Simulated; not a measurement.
## PdPt: equation of state with PBEsol

PdPt:

```xyz
2
Lattice="1.3834 0.7987 4.5604 -1.3834 0.7987 4.5604 0.0000 -1.5974 4.5604" Properties=species:S:1:pos:R:3 pbc="T T T"
Pt    0.0000    0.0000    6.8406
Pd    0.0000    0.0000    0.0000
```

The cell comes from a database or a generator and needn't be the stable form of this composition.

```
Program             : unnamed code
Task                : equation of state
Functional          : PBEsol
Potentials or basis : all-electron LAPW, scalar-relativistic
Basis error allowed : 0.001 eV/atom
k mesh              : 11 × 11 × 11
Occupations         : fermi-dirac, width 0.05 eV
Spin                : no spin polarisation
```

The equilibrium volume is 14.74 Å³/atom, the bulk modulus at fixed shape and positions is 248 GPa and the pressure derivative of the bulk modulus is 5.5.

Energy against volume, from the lowest point:
```
volume (Å³/atom)  energy (meV/atom)
          14.210              15.85
          14.512               2.61
          14.814               0.00
          15.117               6.72
          15.419              21.60
          15.721              43.58
          16.024              71.75
```

All runs of the series together: 12 min on 1 thread of Intel(R) Xeon(R) Processor @ 2.70GHz (shared host).

Caveat: the cell was scaled at fixed shape and fractional positions, which overstates the stiffness of a crystal with free parameters, most of all of layers and chains. Spin-orbit coupling is left out, which matters for the levels of Pt.
